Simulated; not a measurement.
**One structure, 3 elements: VO2, NbO2, TaO2**

Plane-wave DFT with scalar-relativistic PAW potentials, cutoff 420 eV, Γ-centred meshes chosen by cell and gap, Gaussian smearing with energies taken to zero width. Every cell was relaxed (cell and atoms) in a run of its own, within the symmetry of its start. Functional: PBEsol.

All members share space group P4_2/mnm and the same sites; only the element on one set of sites changes (V, Nb, Ta). Members needn't be the stable form of their composition. Energies over the elements, where given, are against the elements' standard states in the same functional (H₂, N₂, O₂ and halogens uncorrected, Hg as a solid). The first member:

Space group P4_2/mnm (No. 136). a = 4.536 Å, b = 4.536 Å, c = 2.802 Å, α = 90.00°, β = 90.00°, γ = 90.00°
| atom | site | symmetry | x | y | z |
| --- | --- | --- | --- | --- | --- |
| V | 2a | m.mm | 0.0000 | 0.0000 | 0.0000 |
| O | 4f | m.2m | 0.2989 | 0.2989 | 0.0000 |

```csv
compound,V (Å³/atom),a (Å),c (Å),energy over elements (eV/atom),largest moment (μB)
VO2,9.61,4.536,2.802,-2.434,0.79
TaO2,11.65,4.951,2.851,-2.652,no spin
```

Question: Predict the member with Nb.

Answer: V (Å³/atom) 11.66, a (Å) 4.923, c (Å) 2.886, energy over elements (eV/atom) -2.591, largest moment (μB) no spin. Interpolating linearly in period between V and Ta would give 10.63 Å³/atom (8.8 % too small), with -2.543 eV/atom over the elements. Over the whole series the volume has no steady trend down the group (least for V); all are metallic on the mesh; binding against the elements strengthens. Ta is no larger than Nb here (11.65 against 11.66 Å³/atom), as one expects from the lanthanide contraction and relativistic shrinking of 6s.

Spin-orbit coupling is left out, which matters for the bands of heavy elements. Moments started parallel, and an antiferromagnetic order may lie lower. Spin polarisation was left out for NbO2 (a zero moment there is imposed), and a magnetic state may lie lower. Magnetic cells started from one order each; another order can shift an energy by tens of meV per atom.

Timing: 7 timed runs behind this needed 1 s to 1.8 min of wall time each (median 4.8 s), on 1 to 4 threads of Arm Neoverse V1 or Intel Xeon Platinum 8488C (Sapphire Rapids), where recorded. Launch command of the longest: `dft run input.yaml --threads 1 --pin off --max-ram 2560MiB --backend cpu --events-out ev --progress --plain --runs-dir out`. Some hosts were shared with other jobs. The program was a development build.
